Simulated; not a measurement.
# A point defect in CsCl: Fe on a Cs site, part 3 of 4

What does an Fe on a Cs site cost in CsCl, and how do its neighbours move? It is set in a cell of 32 host atoms, in the charges +1, 0, -1.

DFT PBE, scalar-relativistic, plane waves, PAW.

### Step 13. Charge state -1


Contents of input.yaml:

```yaml
crystal:
  lattice:
    - [8.4058578494, 8.4058578494, 0.0]
    - [8.4058578494, 0.0, -8.4058578494]
    - [0.0, 8.4058578494, -8.4058578494]
  atoms:
    - { symbol: Fe, position: [0.0, 0.0, 1.0], spin: 4.0 }
    - { symbol: Cs, position: [0.0, 0.0, 0.5] }
    - { symbol: Cs, position: [0.0, 0.5, 0.0] }
    - { symbol: Cs, position: [0.0, 0.5, 0.5] }
    - { symbol: Cs, position: [0.25, 0.25, 0.25] }
    - { symbol: Cs, position: [0.5, 1.0, 1.0] }
    - { symbol: Cs, position: [0.2424251078, 0.2424251078, 0.7575748922] }
    - { symbol: Cs, position: [0.5, 0.0, 0.5] }
    - { symbol: Cs, position: [0.2424251078, 0.7575748922, 0.2424251078] }
    - { symbol: Cs, position: [0.5, 0.5, 0.0] }
    - { symbol: Cs, position: [0.2424251078, 0.7575748922, 0.7575748922] }
    - { symbol: Cs, position: [0.5, 0.5, 0.5] }
    - { symbol: Cs, position: [0.7575748922, 0.2424251078, 0.2424251078] }
    - { symbol: Cs, position: [0.7575748922, 0.2424251078, 0.7575748922] }
    - { symbol: Cs, position: [0.7575748922, 0.7575748922, 0.2424251078] }
    - { symbol: Cs, position: [0.75, 0.75, 0.75] }
    - { symbol: Cl, position: [0.349677194, 0.8834409353, 0.8834409353] }
    - { symbol: Cl, position: [0.3722589257, 0.883223223, 0.3722589257] }
    - { symbol: Cl, position: [0.3722589257, 0.3722589257, 0.883223223] }
    - { symbol: Cl, position: [0.3722589257, 0.3722589257, 0.3722589257] }
    - { symbol: Cl, position: [0.650322806, 0.1165590647, 0.1165590647] }
    - { symbol: Cl, position: [0.8834409353, 0.8834409353, 0.8834409353] }
    - { symbol: Cl, position: [0.6277410743, 0.116776777, 0.6277410743] }
    - { symbol: Cl, position: [0.8834409353, 0.8834409353, 0.349677194] }
    - { symbol: Cl, position: [0.6277410743, 0.6277410743, 0.116776777] }
    - { symbol: Cl, position: [0.8834409353, 0.349677194, 0.8834409353] }
    - { symbol: Cl, position: [0.6277410743, 0.6277410743, 0.6277410743] }
    - { symbol: Cl, position: [0.883223223, 0.3722589257, 0.3722589257] }
    - { symbol: Cl, position: [0.1165590647, 0.1165590647, 0.1165590647] }
    - { symbol: Cl, position: [0.1165590647, 0.1165590647, 0.650322806] }
    - { symbol: Cl, position: [0.1165590647, 0.650322806, 0.1165590647] }
    - { symbol: Cl, position: [0.116776777, 0.6277410743, 0.6277410743] }
  host:
    lattice:
      - [4.2029289247, 0.0, 0.0]
      - [0.0, 4.2029289247, 0.0]
      - [0.0, 0.0, 4.2029289247]
    atoms:
      - { symbol: Cs, position: [0.0, 0.0, 0.0] }
      - { symbol: Cl, position: [0.5, 0.5, 0.5] }
total_charge: -1
basis:
  ecutwfc: 420
  xc_grid: 2
kpoints:
  mp_grid: { grid: [2, 2, 2], shift: [0.0, 0.0, 0.0] }
hamiltonian:
  xc: pbe
scf:
  occupations: { method: gaussian, width: 0.01 }
output:
  forces: true
  stress: false
  eigenvalues: true
  populations: true
  charged_corrections:
    defect_position: [0.0, 0.0, 1.0]
    epsilon: [[10.1863, 0.0, 0.0], [0.0, 10.1863, 0.0], [0.0, 0.0, 10.1863]]
  write_density: true
  write_potential: true
  elf: true
  volumetric_format: npy
magnetization:
  spin_polarized: true
relax:
  adjacent_minimum: "off"
  f_tol: 0.025
  max_steps: 45
```

On the command line:

```
dft run input.yaml --threads 4 --pin off --max-ram 6144MiB --backend cpu --events-out ev --progress --plain --runs-dir out
```

The program printed (excerpt; [...] marks lines left out):

```text
Warning: RAYON_NUM_THREADS=4 ignored (pool sized by the plan → 4); use --threads N
[...]
Pseudopotentials: kind: paw
Pseudopotential: Fe, paw, valence charge 16, recommended cutoff 420 eV (normal), Fe.paw
Pseudopotential: Cs, paw, valence charge 9, recommended cutoff 420 eV (normal), Cs.paw
Pseudopotential: Cl, paw, valence charge 7, recommended cutoff 420 eV (normal), Cl.paw
Functional definition: PBE
[...]
Crystal: 32 atoms, lattice volume = 1187.890 Å³
[...]
spin=Collinear: Resta preconditioning applied to the charge; magnetization (m = ρ↑ − ρ↓) channel mixes plain (no charge-response kernel on spin).
[...]
SCF iter   5: F=—  HF=-106864.255098 eV  |F-HF|=—  |Δ(HF+E_count)|=   1.81e-4  Δρ=2.08e-4 (↑2.08e-4 ↓6.31e-5)  dr2=6.03e-4  dr2_m=6.88e-5  M=4.000 μB ∫|m|=4.048 μB  β_m=0.72  ethr=1.08e-6  ⟨swp⟩=3.0  Hψ=1870  notcnv=0  defer=168
```

### Step 14. The log goes on: Fe on a Cs site (a), charge -1, atoms relaxed at the host's cell

The log, continued (excerpt; [...] marks lines left out):

```text
SCF iter   6: F=—  HF=-106864.254969 eV  |F-HF|=—  |Δ(HF+E_count)|=   1.29e-4  Δρ=7.49e-5 (↑3.41e-5 ↓7.49e-5)  dr2=3.34e-5  dr2_m=2.73e-5  M=4.000 μB ∫|m|=4.048 μB  β_m=0.86  ethr=2.29e-7  ⟨swp⟩=2.0  Hψ=1797  notcnv=0  defer=168
[...]
relax step   3: F+E_penalty+E_count = -106864.25500623 eV  Δ(F+E_penalty+E_count) = -2.636e-1 eV  max|allowed force component| = 3.236e-2 eV/Å  Δτ_max = 0.1950 Å  (13 SCF iters, dr2 threshold 2.09e-6 eV, accepted)
[...]
  F Makov-Payne    = -106864.071906  (F + E_corr1; no measured alignment; for a localised charge, not one spread in a band: unchecked)
  no potential alignment in this run, which stands beside a crystal: run the host's input off dft write-host-input, and read the two finished runs by dft place-levels (neither reads a slab, a wire or a sheet, whose cell leaves a vacuum)
--- Band table (eV; the first three rows and the last of 6) ---
```

### Step 15. The output, continued: Fe on a Cs site (a), charge -1, atoms relaxed at the host's cell

The log, continued:

```text
[... 4 lines left out ...]
--- Relaxed structure (5 steps of the walk, 5 accepted, 0 SCFs on fresh bases) ---
  F+E_penalty+E_count = -106864.26466765 eV   max|allowed force component| = 1.535e-2 eV/Å
  atoms:
    - { symbol: Fe, position: [0.0, 0.0, 0.9999999999999999] }
    - { symbol: Cs, position: [0.0, 0.0, 0.49999999999999994] }
    - { symbol: Cs, position: [0.0, 0.49999999999999994, 0.0] }
    - { symbol: Cs, position: [0.0, 0.49999999999999994, 0.49999999999999994] }
    - { symbol: Cs, position: [0.24999999999999997, 0.24999999999999997, 0.24999999999999997] }
    - { symbol: Cs, position: [0.5000000000000001, 0.9999999999999999, 0.9999999999999999] }
    - { symbol: Cs, position: [0.23659130971504833, 0.23659130971504833, 0.7634086902849515] }
    - { symbol: Cs, position: [0.4999999999999999, 0.0, 0.49999999999999994] }
    - { symbol: Cs, position: [0.23659130971504833, 0.7634086902849515, 0.23659130971504833] }
    - { symbol: Cs, position: [0.4999999999999999, 0.49999999999999994, 0.0] }
    - { symbol: Cs, position: [0.23659130971504827, 0.7634086902849516, 0.7634086902849516] }
    - { symbol: Cs, position: [0.49999999999999994, 0.49999999999999994, 0.49999999999999994] }
    - { symbol: Cs, position: [0.7634086902849515, 0.23659130971504835, 0.23659130971504835] }
    - { symbol: Cs, position: [0.7634086902849515, 0.23659130971504827, 0.7634086902849516] }
    - { symbol: Cs, position: [0.7634086902849515, 0.7634086902849516, 0.23659130971504827] }
    - { symbol: Cs, position: [0.75, 0.75, 0.75] }
    - { symbol: Cl, position: [0.38592358209845523, 0.8713588059671815, 0.8713588059671815] }
    - { symbol: Cl, position: [0.3748627487733053, 0.875411753680084, 0.3748627487733053] }
    - { symbol: Cl, position: [0.3748627487733053, 0.3748627487733053, 0.875411753680084] }
    - { symbol: Cl, position: [0.3748627487733053, 0.3748627487733053, 0.3748627487733053] }
    - { symbol: Cl, position: [0.6140764179015443, 0.12864119403281854, 0.12864119403281854] }
    - { symbol: Cl, position: [0.8713588059671815, 0.8713588059671815, 0.8713588059671815] }
    - { symbol: Cl, position: [0.6251372512266946, 0.12458824631991594, 0.6251372512266946] }
    - { symbol: Cl, position: [0.8713588059671816, 0.8713588059671815, 0.38592358209845523] }
    - { symbol: Cl, position: [0.6251372512266946, 0.6251372512266946, 0.12458824631991594] }
    - { symbol: Cl, position: [0.8713588059671816, 0.38592358209845523, 0.8713588059671815] }
    - { symbol: Cl, position: [0.6251372512266946, 0.6251372512266946, 0.6251372512266946] }
    - { symbol: Cl, position: [0.875411753680084, 0.3748627487733053, 0.3748627487733053] }
    - { symbol: Cl, position: [0.12864119403281854, 0.12864119403281854, 0.12864119403281854] }
    - { symbol: Cl, position: [0.12864119403281854, 0.12864119403281854, 0.6140764179015443] }
    - { symbol: Cl, position: [0.1286411940328186, 0.6140764179015443, 0.12864119403281848] }
    - { symbol: Cl, position: [0.12458824631991594, 0.6251372512266946, 0.6251372512266946] }
--- Löwdin populations: 32 sites ---
  site symbol       q [e]    m [muB]
     0     Fe     15.8317     3.8710
     1     Cs      8.2047    -0.0000
     2     Cs      8.2047    -0.0000
     3     Cs      8.2047    -0.0000
     4     Cs      8.2099     0.0004
     5     Cs      8.2047    -0.0000
     6     Cs      8.2221     0.0076
     7     Cs      8.2047    -0.0000
     8     Cs      8.2221     0.0076
     9     Cs      8.2047    -0.0000
    10     Cs      8.2221     0.0076
    11     Cs      8.2104    -0.0002
    12     Cs      8.2221     0.0076
    13     Cs      8.2221     0.0076
    14     Cs      8.2221     0.0076
    15     Cs      8.2099     0.0004
    16     Cl      7.7267     0.0109
    17     Cl      7.7317     0.0002
    18     Cl      7.7317     0.0002
    19     Cl      7.7317     0.0002
    20     Cl      7.7267     0.0109
    21     Cl      7.7267     0.0109
    22     Cl      7.7317     0.0002
    23     Cl      7.7267     0.0109
    24     Cl      7.7317     0.0002
    25     Cl      7.7267     0.0109
    26     Cl      7.7317     0.0002
    27     Cl      7.7317     0.0002
    28     Cl      7.7267     0.0109
    29     Cl      7.7267     0.0109
    30     Cl      7.7267     0.0109
    31     Cl      7.7317     0.0002
  spilling = 0.004961 (of n_electrons = 264.000000)
```

It took 3 min on 4 threads of Arm Neoverse V2, shared host; peak memory 4.1 GiB.

Step by step:

| step | energy from step 1 (eV/cell) | largest force component (eV/Å) |
| --- | --- | --- |
| 1 | 0.0000 | 0.3007 |
| 2 | -0.6046 | 0.1830 |
| 3 | -0.8682 | 0.0324 |
| 4 | -0.8765 | 0.0286 |
| 5 | -0.8779 | 0.0153 |

Step 1 is the start.

The largest move, 0.35 Å, is shared by several atoms, Cl17 among them.

Total moment 4.00 μB. The largest moments inside atomic spheres (μB): Fe1 (3.67).

The maps below use the cell's axes, with the origin moved to put the defect at the centre.

Density in a lattice plane of the grid's cell (edges 11.89 and 11.89 Å, at 0.500 of the third edge), which holds Fe and Cs.

Ten even steps from '0' (-0.07 e/Å³) to '9' (36.09 e/Å³):
```
000000000000000000000000
000000000000000000000000
000000000000000000000000
000000000000000000000000
000000000000000000000000
000000000000000000000000
000000000000000000000000
000000000000000000000000
000000000001100000000000
000000000002920000000000
000000000000110000000000
000000000000000000000000
000000000000000000000000
000000000000000000000000
000000000000000000000000
000000000000000000000000
000000000000000000000000
000000000000000000000000
000000000000000000000000
000000000000000000000000
```
Columns run along the first of these edges and rows up along the second, over one cell in 24 and 20 even steps from the bottom left corner. Atoms in the plane (fractional): Fe at (0.50, 0.50), Cs at (0.50, 0.00), Cs at (1.00, 0.50), Cs at (1.00, 0.00).

ELF in the same plane.

Values, 12 rows by 12 columns:
```
0.89 0.89 0.07 0.42 0.42 0.07 0.89 0.89 0.07 0.40 0.40 0.07
0.02 0.07 0.02 0.34 0.70 0.34 0.02 0.07 0.02 0.40 0.75 0.40
0.02 0.42 0.34 0.01 0.21 0.21 0.01 0.34 0.42 0.02 0.40 0.40
0.02 0.42 0.70 0.21 0.05 0.11 0.05 0.21 0.70 0.42 0.02 0.07
0.89 0.07 0.34 0.21 0.11 0.15 0.15 0.11 0.21 0.34 0.07 0.89
0.03 0.89 0.02 0.01 0.05 0.15 0.90 0.15 0.05 0.01 0.02 0.89
0.89 0.89 0.07 0.34 0.21 0.11 0.15 0.15 0.11 0.21 0.34 0.07
0.02 0.07 0.02 0.42 0.70 0.21 0.05 0.11 0.05 0.21 0.70 0.42
0.02 0.40 0.40 0.02 0.42 0.34 0.01 0.21 0.21 0.01 0.34 0.42
0.02 0.40 0.75 0.40 0.02 0.07 0.02 0.34 0.70 0.34 0.02 0.07
0.89 0.07 0.40 0.40 0.07 0.89 0.89 0.07 0.42 0.42 0.07 0.89
0.03 0.89 0.02 0.02 0.02 0.89 0.03 0.89 0.02 0.02 0.02 0.89
```
Columns run along the first of these edges and rows up along the second, over one cell in 12 and 12 even steps from the bottom left corner. Atoms in the plane (fractional): Fe at (0.50, 0.50), Cs at (0.50, 0.00), Cs at (1.00, 0.50), Cs at (1.00, 0.00).

Both are smooth fields of the valence electrons: close to the nuclei they are not physical.

Spin density (up less down) in a lattice plane of the grid's cell (edges 11.89 and 11.89 Å, at 0.500 of the third edge), which holds Fe and Cs.

Ten even steps from '0' (0.00 e/Å³) to '9' (7.49 e/Å³):
```
000000000000000000000000
000000000000000000000000
000000000000000000000000
000000000000000000000000
000000000000000000000000
000000000000000000000000
000000000000000000000000
000000000000000000000000
000000000001100000000000
000000000002920000000000
000000000000110000000000
000000000000000000000000
000000000000000000000000
000000000000000000000000
000000000000000000000000
000000000000000000000000
000000000000000000000000
000000000000000000000000
000000000000000000000000
000000000000000000000000
```
Columns run along the first of these edges and rows up along the second, over one cell in 24 and 20 even steps from the bottom left corner. Atoms in the plane (fractional): Fe at (0.50, 0.50), Cs at (0.50, 0.00), Cs at (1.00, 0.50), Cs at (1.00, 0.00).

Outside the cores ELF peaks at 0.88 in the shell around Cl, 0.8 Å from Cl; 0.46 beside Fe, off the lines to its neighbours, 1.4 Å from Fe.

### Step 16. Charge -1, second spin start

From the relaxed positions the run starts again with a total moment of 2 μB; the lower of the two states is kept.

Contents of input.yaml:

```yaml
crystal:
  lattice:
    - [8.4058578494, 8.4058578494, 0.0]
    - [8.4058578494, 0.0, -8.4058578494]
    - [0.0, 8.4058578494, -8.4058578494]
  atoms:
    - { symbol: Fe, position: [0.0, 0.0, 1.0], spin: 2.0 }
    - { symbol: Cs, position: [0.0, 0.0, 0.5] }
    - { symbol: Cs, position: [0.0, 0.5, 0.0] }
    - { symbol: Cs, position: [0.0, 0.5, 0.5] }
    - { symbol: Cs, position: [0.25, 0.25, 0.25] }
    - { symbol: Cs, position: [0.5, 1.0, 1.0] }
    - { symbol: Cs, position: [0.2365913097, 0.2365913097, 0.7634086903] }
    - { symbol: Cs, position: [0.5, 0.0, 0.5] }
    - { symbol: Cs, position: [0.2365913097, 0.7634086903, 0.2365913097] }
    - { symbol: Cs, position: [0.5, 0.5, 0.0] }
    - { symbol: Cs, position: [0.2365913097, 0.7634086903, 0.7634086903] }
    - { symbol: Cs, position: [0.5, 0.5, 0.5] }
    - { symbol: Cs, position: [0.7634086903, 0.2365913097, 0.2365913097] }
    - { symbol: Cs, position: [0.7634086903, 0.2365913097, 0.7634086903] }
    - { symbol: Cs, position: [0.7634086903, 0.7634086903, 0.2365913097] }
    - { symbol: Cs, position: [0.75, 0.75, 0.75] }
    - { symbol: Cl, position: [0.3859235821, 0.871358806, 0.871358806] }
    - { symbol: Cl, position: [0.3748627488, 0.8754117537, 0.3748627488] }
    - { symbol: Cl, position: [0.3748627488, 0.3748627488, 0.8754117537] }
    - { symbol: Cl, position: [0.3748627488, 0.3748627488, 0.3748627488] }
    - { symbol: Cl, position: [0.6140764179, 0.128641194, 0.128641194] }
    - { symbol: Cl, position: [0.871358806, 0.871358806, 0.871358806] }
    - { symbol: Cl, position: [0.6251372512, 0.1245882463, 0.6251372512] }
    - { symbol: Cl, position: [0.871358806, 0.871358806, 0.3859235821] }
    - { symbol: Cl, position: [0.6251372512, 0.6251372512, 0.1245882463] }
    - { symbol: Cl, position: [0.871358806, 0.3859235821, 0.871358806] }
    - { symbol: Cl, position: [0.6251372512, 0.6251372512, 0.6251372512] }
    - { symbol: Cl, position: [0.8754117537, 0.3748627488, 0.3748627488] }
    - { symbol: Cl, position: [0.128641194, 0.128641194, 0.128641194] }
    - { symbol: Cl, position: [0.128641194, 0.128641194, 0.6140764179] }
    - { symbol: Cl, position: [0.128641194, 0.6140764179, 0.128641194] }
    - { symbol: Cl, position: [0.1245882463, 0.6251372512, 0.6251372512] }
  host:
    lattice:
      - [4.2029289247, 0.0, 0.0]
      - [0.0, 4.2029289247, 0.0]
      - [0.0, 0.0, 4.2029289247]
    atoms:
      - { symbol: Cs, position: [0.0, 0.0, 0.0] }
      - { symbol: Cl, position: [0.5, 0.5, 0.5] }
total_charge: -1
basis:
  ecutwfc: 420
  xc_grid: 2
kpoints:
  mp_grid: { grid: [2, 2, 2], shift: [0.0, 0.0, 0.0] }
hamiltonian:
  xc: pbe
scf:
  occupations: { method: gaussian, width: 0.01 }
output:
  forces: true
  stress: false
  eigenvalues: true
  populations: true
  charged_corrections:
    defect_position: [0.0, 0.0, 1.0]
    epsilon: [[10.1863, 0.0, 0.0], [0.0, 10.1863, 0.0], [0.0, 0.0, 10.1863]]
magnetization:
  spin_polarized: true
relax:
  adjacent_minimum: "off"
  f_tol: 0.025
  max_steps: 45
```

On the command line:

```
dft run input.yaml --threads 4 --pin off --max-ram 6144MiB --backend cpu --events-out ev --progress --plain --runs-dir out
```

The program printed (excerpt; [...] marks lines left out):

```text
Warning: RAYON_NUM_THREADS=4 ignored (pool sized by the plan → 4); use --threads N
[...]
[... 5 set-up lines as earlier in the session ...]
[...]
Crystal: 32 atoms, lattice volume = 1187.890 Å³
[...]
  atom   3  Cs     0.00000000    -0.00000000     0.00000000
  atom   4  Cs     0.00000000    -0.00000000     0.00000000
  atom   5  Cs     0.00000000    -0.00000000    -0.00000000
  atom   6  Cs     0.00000000     0.00000000     0.00000000
  atom   7  Cs    -0.01534400    -0.00000000    -0.00000000
  atom   8  Cs     0.00000000    -0.00000000     0.00000000
[...]
--- Charged-cell corrections in eV (Makov–Payne, q = -1.000 e, ε = 10.186) ---
  F (periodic)     = -106864.264668  (uncorrected; the corrections below are reported, never added to it)
```

(Part 3 of 4 ends here.)
